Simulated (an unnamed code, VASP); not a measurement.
Two plane-wave programs on Al2O3

```
CELL_PARAMETERS angstrom
7.11444 0.00000 0.00000
0.00000 2.91371 0.00000
-3.08505 0.00000 13.49418
ATOMIC_POSITIONS crystal
Al 0.17390 0.75000 0.02784
Al 0.56173 0.75000 0.11274
Al 0.19762 0.25000 0.21273
Al 0.81317 0.25000 0.29761
Al 0.53334 0.75000 0.41227
Al 0.15134 0.75000 0.39757
Al 0.84866 0.25000 0.60243
Al 0.46666 0.25000 0.58773
Al 0.18683 0.75000 0.70239
Al 0.80238 0.75000 0.78727
Al 0.43827 0.25000 0.88726
Al 0.82610 0.25000 0.97216
O 0.34210 0.25000 0.00208
O 0.68530 0.25000 0.16778
O 0.04103 0.25000 0.07765
O 0.33295 0.75000 0.16030
O 0.69487 0.75000 0.32984
O 0.05458 0.75000 0.25680
O 0.35776 0.25000 0.34501
O 0.01326 0.25000 0.40677
O 0.64610 0.25000 0.49562
O 0.35390 0.75000 0.50438
O 0.98674 0.75000 0.59323
O 0.64224 0.75000 0.65499
O 0.94542 0.25000 0.74320
O 0.30513 0.25000 0.67015
O 0.66705 0.25000 0.83970
O 0.95897 0.75000 0.92235
O 0.31470 0.75000 0.83222
O 0.65790 0.75000 0.99792
```

The cell comes from a database or a generator and needn't be the stable form of this composition.

Alike in both runs: task electric field gradients; functional PBE; k mesh 4 × 8 × 2; occupations fermi-dirac, width 0.02 eV; no spin polarisation.

|  | VASP | unnamed code |
| --- | --- | --- |
| version | VASP 6.6.1 | unnamed code |
| potentials or method | VASP PAW PBE potentials, release 64 (Al, O) | plane-wave PAW, scalar-relativistic |
| plane-wave cutoff (eV) | 520 | 420 |
| valence electrons in the cell | 144 | 144 |

The unnamed code gave:

| Item | Value |
| --- | --- |
| gap on the k mesh at the Fermi level (eV) | 4.68 |
| pressure (GPa) | 0.1 |
| largest component of the traceless stress (GPa) | 0.14 |
| rms of the force components (eV/Å) | 0.022 |
| Vzz of the field gradient on the site that differs most (V/Å²) | 12.8 |

Estimate VASP's values.

gap on the k mesh at the Fermi level (eV): 4.67; pressure (GPa): 0.0; largest component of the traceless stress (GPa): 0.05; rms of the force components (eV/Å): 0.021; Vzz of the field gradient on the site that differs most (V/Å²): -14.4.

Atom by atom the forces differ by 0.009 eV/Å (rms over components).

A k mesh can miss the band edges.

Time and hardware:

|  | VASP | unnamed code |
| --- | --- | --- |
| wall time | not given | 38 s |
| run on | 1 core | 1 thread |
| processor | AMD EPYC 9R45 (Zen 5) | AMD EPYC 9R45 (Zen 5) |
| launch command | `mpirun -np 1 vasp_std > vasp.out` | `dft run input.yaml --threads 1 --pin off --max-ram 2560MiB --backend cpu --events-out ev --progress --plain --runs-dir out` |

Each run was timed once on a shared host, so it is rough. A run may also have computed things that aren't shown. The unnamed code was a development build.
